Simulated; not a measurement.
This is a field-response calculation (clamped ions) with the program on InS (started from an entry of an open crystallographic database); the level of theory is PBE. The geometry is the r2SCAN minimum.

```yaml
crystal:
  lattice:
    - [4.6976870713, 0.0, 0.0]
    - [0.0, 10.6714501108, 0.0]
    - [0.0, 0.0, 3.9643781542]
  atoms:
    - { symbol: In, position: [0.1236336003, 0.11937269, 0.0] }
    - { symbol: In, position: [0.8763663997, 0.88062731, 0.0] }
    - { symbol: In, position: [0.6236336003, 0.38062731, 0.5] }
    - { symbol: In, position: [0.3763663997, 0.61937269, 0.5] }
    - { symbol: S, position: [0.9580410959, 0.3444853996, 0.0] }
    - { symbol: S, position: [0.0419589041, 0.6555146004, 0.0] }
    - { symbol: S, position: [0.4580410959, 0.1555146004, 0.5] }
    - { symbol: S, position: [0.5419589041, 0.8444853996, 0.5] }
kpoints:
  mp_grid: { grid: [4, 2, 6] }
hamiltonian:
  xc: pbe
scf:
  occupations: { method: fixed }
dielectric: {}
```

The output follows, shortened, with numbered blanks.
```
Pseudopotential: In, paw, valence charge 13, recommended cutoff 420 eV (normal)
Pseudopotential: S, paw, valence charge 6, recommended cutoff 420 eV (normal)
Functional definition: PBE
Crystal: 8 atoms, lattice volume = 198.739 Å³
Basis set: ecut = 420 eV, 3925 PW (Γ)
Bands: 46, of which v1, the nominal top of the filled ones, is band 38 counted from 1 (37 counted from 0)
Symmetry: 8 space group operations
k-points: 28 of 48 (irreducible under 1 space group operation, time reversal used)
SCF 1 converged in 9 iterations: F = -26003.699968 eV  dr2 = 9.58e-12
SCF 1 converged in 4 iterations: F = -26003.538362 eV  dr2 = 4.32e-8
SCF converged after 9 iterations
Free energy (F): -26003.699968 eV
Fermi energy:    6.545227 eV
--- Per-component energies (eV) ---
  E_band       = -218.777984
  E_kinetic    = 1397.454201
  E_local      = -5626.089751
  E_nonlocal   = 1584.667867
  E_hartree    = 2203.375989
  E_xc         = -1248.080528
  E_vxc        = -744.925246
  E_paw        = -19023.251226
  E_vpaw       = -1236.637124
  E_ewald      = -5291.776631
--- Dielectric response (ions clamped): 3 representative field directions + reference, inside a basis on a mesh of 192 k-points ---
  ε∞ (high-frequency dielectric tensor):
[1]
  Born effective charges Z* (e; rows j = field, columns β = displacement):
    site 0:
[2]
    site 1:
[3]
    site 2:
[4]
    site 3:
[5]
    site 4:
[6]
    site 5:
[7]
    site 6:
[8]
    site 7:
[9]
  ε∞ is read to err by 9.2e-2, Z* by 2.5e-2 e
```

Problem. Fill in the blanks. They hold the Born charges, ε∞ (with the ionic part, where printed).

Solution.
```
[1]
        7.593588     0.000000     0.000000
        0.000000    10.848383     0.000000
        0.000000     0.000000     7.962001
[2]
         2.24324   -0.65781    0.00000
         0.38403    2.77107    0.00000
         0.00000    0.00000    2.71988
[3]
         2.24324   -0.65781    0.00000
         0.38403    2.77107    0.00000
         0.00000    0.00000    2.71988
[4]
         2.24324    0.65781    0.00000
        -0.38403    2.77107    0.00000
         0.00000    0.00000    2.71988
[5]
         2.24324    0.65781    0.00000
        -0.38403    2.77107    0.00000
         0.00000    0.00000    2.71988
[6]
        -2.24324    0.67705    0.00000
         0.63321   -2.77107    0.00000
         0.00000    0.00000   -2.71988
[7]
        -2.24324    0.67705    0.00000
         0.63321   -2.77107    0.00000
         0.00000    0.00000   -2.71988
[8]
        -2.24324   -0.67705    0.00000
        -0.63321   -2.77107    0.00000
         0.00000    0.00000   -2.71988
[9]
        -2.24324   -0.67705    0.00000
        -0.63321   -2.77107    0.00000
         0.00000    0.00000   -2.71988
```

The electronic dielectric tensor ε∞ is 7.59, 10.85 and 7.96 along x, y and z. Born charges, averaged over directions: In +2.58, S -2.58 e.

Run as `dft run input.yaml --threads 4 --pin off --max-ram 7372MiB --backend cpu --events-out ev --progress --plain --runs-dir out`. Wall time 56 s on 4 threads of Intel(R) Xeon(R) Platinum 8488C (Sapphire Rapids), with other jobs on the host, load about 0.4 per core; peak host memory 1.8 GiB.

Calculated for a static, non-magnetic cell.
